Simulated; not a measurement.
**EuMg2Bi2: what a change of kpoints.mp_grid.grid, scf.max_iter does**

Level of theory: PBE, collinear spin, scalar-relativistic; plane waves to 420 eV (PAW set soft_2), k-mesh 3×3×3. These are the settings of the reference run.

Cell:

```
cell
1.0
     0.0000    0.0000    7.8488
     9.6726    0.0000    0.0000
    -4.8363    8.3767    0.0000
Eu Mg Bi
4 8 8
Direct
  0.0000 0.5000 0.5000
  0.0000 0.5000 0.0000
  0.0000 0.0000 0.5000
  0.0000 0.0000 0.0000
  0.6288 0.3333 0.1667
  0.6288 0.3333 0.6667
  0.6288 0.8333 0.1667
  0.6288 0.8333 0.6667
  0.3712 0.1667 0.3333
  0.3712 0.1667 0.8333
  0.3712 0.6667 0.3333
  0.3712 0.6667 0.8333
  0.2465 0.3333 0.1667
  0.2465 0.3333 0.6667
  0.2465 0.8333 0.1667
  0.2465 0.8333 0.6667
  0.7535 0.1667 0.3333
  0.7535 0.1667 0.8333
  0.7535 0.6667 0.3333
  0.7535 0.6667 0.8333
```

The reference run of this cell is solved again as a single point with these keys changed:

| key | reference run | changed run |
| --- | --- | --- |
| kpoints.mp_grid.grid | [3, 3, 3] | [1, 1, 1] |
| scf.max_iter | not typed | 60 |

Task: Does this change matter?

Result: 

```
                                    quantity  reference run  changed run
energy, changed less reference (meV an atom)              0        230.9
                              pressure (GPa)            0.0          1.0
                        largest force (eV/Å)           0.01         0.40
                        gap on the mesh (eV)           0.00         0.03
                     moment of the cell (μB)          27.95        28.00
```

The energy moves by 231 meV an atom (4.62 eV for the cell). It took 22 iterations. The change was made on purpose as a fault (one k-point for a small cell); the changed values aren't properties of EuMg2Bi2.

Caveats: the reference run: 4f shell without a U, which puts 4f levels too near the Fermi level; the reference run: open f or d shells may hold a state above the lowest; a single point, atoms not relaxed again.

Time and hardware: 3 timed runs behind this (inputs of 5 to 20 atoms) needed 5.7 to 39 s of wall time each, on 8 threads of Arm Neoverse V2. Of these: PBE cell relaxation (5 atoms), 26 s; PBE single point (20 atoms), 39 s. Launch command: `dft run input.yaml --threads 8 --pin off --max-ram 14336MiB --backend cpu --events-out ev --progress --plain --runs-dir out`. The times give a sense of scale, and aren't a controlled comparison. The hosts were shared, so the times are rough. The program was a development build.
